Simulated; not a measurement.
Crystal: YSb.

```xyz
2
Lattice="0.0000 3.0950 3.0950 3.0950 0.0000 3.0950 3.0950 3.0950 0.0000" Properties=species:S:1:pos:R:3 pbc="T T T"
Sb    0.0000    0.0000    0.0000
Y     3.0950    3.0950    3.0950
```

Base run:

- Program: an electronic-structure code
- Functional: PBEsol
- Potentials or basis: built-in PAW
- Cutoff: 420 eV (not typed: the program's choice for these potentials)
- k mesh: 8 × 8 × 8
- Occupations: fermi-dirac, width 0.05 eV
- Spin: no spin polarisation

Its results: band gap on the k mesh none (metal or under the smearing width); pressure -2.1 GPa.

Question: The run is repeated on the same cell with these changes: hubbard terms from none to Y d U = 3 eV; hubbard projectors from none to ortho-atomic (the default). What comes out?

Answer: Band gap on the k mesh none (metal or under the smearing width); pressure 1.9 GPa.

Caveats: spin-orbit coupling is left out, which moves the levels of the heavy elements; the PAW data sets come from PBE, with cores solved anew for the run's functional, which leaves a small shift of forces and pressure; U without spin polarisation on a metal has little footing (some runs); the U is typed as a test and isn't derived for this compound (some runs).

Wall time of the runs with 2 atoms in the input: PBEsol+U band structure, 3.7 s; PBEsol band structure, 4 s. They ran on 2 threads of Arm Neoverse V1. This isn't a like-for-like benchmark. The hosts were shared with other jobs. The program was a development build.
